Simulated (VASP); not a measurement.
Wanted: the native input for a VASP 6.6.1 run.

```
Task                   : electric field gradients
Functional             : PBE
Potentials or basis    : VASP PAW PBE potentials, release 64 (Al, P)
Cutoff                 : 520 eV
k mesh                 : 13 × 13 × 13
Occupations            : fermi-dirac, width 0.03 eV
Spin                   : no spin polarisation
Dipole correction      : no
Further INCAR settings : ALGO = Normal; EDIFF = 1e-08; NBANDS = 11
```

The structure of AlP lies in POSCAR:

```
AlP
1.0
    0.0000000000      2.6986471285      2.7800100000
    2.6986471285      0.0000000000      2.7800100000
    2.6986471285      2.6986471285      0.0000000000
Al P
1 1
Direct
    0.0000000000      0.0000000000      0.0000000000
    0.7500000000      0.7500000000      0.7500000000
```

The cell isn't the ideal one: z stretched by +2 % at fixed volume, PAW files.

These files were run (other wordings do the same):

INCAR

```
  PREC = Accurate
  ENCUT = 520
  EDIFF = 1E-8
  ISMEAR = -1
  SIGMA = 0.03
  LREAL = False
  LASPH = True
  NELM = 100
  ALGO = Normal
  ISIF = 2
  LWAVE = False
  LCHARG = False
  GGA = PE
  LEFG = True
  NBANDS = 11
```

KPOINTS

```
Automatic mesh
0
Gamma
  13 13 13
```

Potentials or basis: VASP PAW PBE potentials, release 64 (Al, P).

The run is started by

```sh
$ cat potpaw_PBE.64/Al/POTCAR potpaw_PBE.64/P/POTCAR > POTCAR
$ mpirun -np 1 vasp_std > vasp.out
```

It gave:

```
Pressure               : 2.6 GPa
Band gap on the k mesh : 1.51 eV, indirect (least direct gap 3.29 eV)
```

Caveat: an odd mesh through Γ misses points on the zone boundary, where band edges often lie.

Wall time 54 s on 1 thread of Intel(R) Xeon(R) Platinum 8488C (Sapphire Rapids) (shared host), peak memory 0.21 GiB.
